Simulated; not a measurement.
MgNi3C:

```
Ni Mg C
1.0
     3.80890    0.00000    0.00000
     0.00000    3.80890    0.00000
     0.00000    0.00000    3.80890
Ni Mg C
3 1 1
Cartesian
  1.9044 1.9044 0.0000
  1.9044 0.0000 1.9044
  0.0000 1.9044 1.9044
  0.0000 0.0000 0.0000
  1.9044 1.9044 1.9044
```

Alike in all runs: program unnamed; functional PBEsol; potentials or basis built-in PAW; cutoff 420 eV (not typed: the program's choice for these potentials); k mesh 6 × 6 × 6; occupations fermi-dirac, width 0.05 eV.

The same cell was started in several ways:

```csv
start,free energy over the lowest (meV/atom),net moment (μB),site or absolute moments (μB),gap
"collinear spin, ferromagnetic start of up to 1 μB; fixed moment 3",214.4,3.00,Ni +0.78; Mg +0.04; C +0.22,-
"collinear spin, ferromagnetic start of up to 1.5 μB; fixed moment 4.5",692.3,4.50,Ni +1.08; Mg +0.15; C +0.31,-
"collinear spin, ferromagnetic start of up to 1.27 μB; fixed moment 3.8",436.8,3.80,Ni +0.95; Mg +0.09; C +0.25,-
"collinear spin, ferromagnetic start of up to 0.5 μB; fixed moment 1.5",30.3,1.50,Ni +0.41; Mg -0.00; C +0.13,-
"collinear spin, ferromagnetic start of up to 0.27 μB; fixed moment 0.8",5.9,0.80,Ni +0.23; Mg -0.00; C +0.06,-
"collinear spin, ferromagnetic start of up to 0.73 μB; fixed moment 2.2",89.2,2.20,Ni +0.59; Mg +0.01; C +0.19,-
"collinear spin, program default start; fixed moment 0",0.0,0.00,-,-
"collinear spin, ferromagnetic start of up to 2 μB; fixed moment 6",1340.3,6.00,Ni +1.35; Mg +0.24; C +0.45,-
```

All polarised runs hold their moment fixed, so the table maps the energy against it. A still lower state may exist.

Caveats: the total moment is fixed, so each spin has its own Fermi level.

Cost: 8 timed runs behind this (PBEsol single point; inputs of 5 atoms) took 0.8 to 1.6 s of wall time each (median 1.3 s), on 2 threads of AMD EPYC 9R45 (Zen 5). Launch command: `dft run input.yaml --threads 2 --pin off --max-ram 5632MiB --backend cpu --events-out ev --progress --plain --runs-dir out`. The hosts were shared with other jobs. The program was a development build.
